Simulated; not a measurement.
Property card for BaSn

All numbers below come from an electronic-structure code, DFT r2SCAN, scalar-relativistic, plane waves, PAW.

Cutoff 500 eV; k points 8×8×10 on the computed 4-atom cell (Γ-centred); Gaussian smearing, width 0.10 eV; no spin polarisation.

The structure is relaxed at this level of theory with its symmetry kept. Whether it is the stable form of this composition wasn't checked.

It takes space group Cmcm (No. 63, orthorhombic). The conventional cell has a = 5.374 Å, b = 12.635 Å, c = 4.707 Å, α = 90.00°, β = 90.00°, γ = 90.00°. Around Ba (site symmetry m2m) lie 7 Sn at 3.66 to 3.75 Å and 2 Ba at 4.13 Å. Sn (site symmetry m2m) is surrounded by 2 Sn at 2.99 Å.

```
Volume per atom                                                   : 39.95 Å³
Formation energy from the elements' standard states (uncorrected) : -0.847 eV/atom
Generalised Kohn–Sham band gap                                    : none (metal)
Density of states at the Fermi level                              : 0.86 states/eV per cell
Bader charges (e)                                                 : Ba (2 in the cell) 1.19, Sn (2 in the cell) -1.19
```

Spin-orbit coupling is left out, which matters for the bands of heavy elements.

Cost: 1 run of about 4.8 core-minutes, on Arm Neoverse V1 (shared hosts).